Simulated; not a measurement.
Cell and atoms are relaxed with the symmetry kept. Start:

```cif
data_structure
_symmetry_space_group_name_H-M 'P3_121'
_symmetry_Int_Tables_number 152
_cell_length_a 4.9150
_cell_length_b 4.9150
_cell_length_c 5.4313
_cell_angle_alpha 90.000
_cell_angle_beta 90.000
_cell_angle_gamma 120.000
_cell_volume 113.63
loop_
_atom_site_label
_atom_site_type_symbol
_atom_site_symmetry_multiplicity
_atom_site_Wyckoff_symbol
_atom_site_fract_x
_atom_site_fract_y
_atom_site_fract_z
_atom_site_occupancy
Si1 Si 3 a 0.53109 0.53109 0.00000 1
O1 O 6 c 0.26922 0.41339 0.78489 1
```

Computed with DFT r2SCAN, scalar-relativistic, plane waves, PAW.

Settings: cutoff 500 eV, Γ-centred mesh 6×6×4 on the computed 9-atom cell, Gaussian smearing of 0.02 eV; no spin polarisation.

Problem. What does it relax to?

Solution. The volume is unchanged to within 0.01 Å³/atom to 12.62 Å³/atom, and the energy changes by under 0.1 meV/atom. Final structure:
```
Si O
1.0
     4.92093    0.00000    0.00000
    -2.46046    4.26165    0.00000
     0.00000    0.00000    5.41637
Si O
3 6
Direct
  0.53101 0.53101 0.00000
  0.00000 0.46899 0.66667
  0.46899 0.00000 0.33333
  0.26901 0.41323 0.78461
  0.58677 0.85578 0.11794
  0.14422 0.73099 0.45127
  0.41323 0.26901 0.21539
  0.73099 0.14422 0.54873
  0.85578 0.58677 0.88206
```

Cost: 1 run of about 1.5 core-minutes, on Arm Neoverse V1 (shared hosts).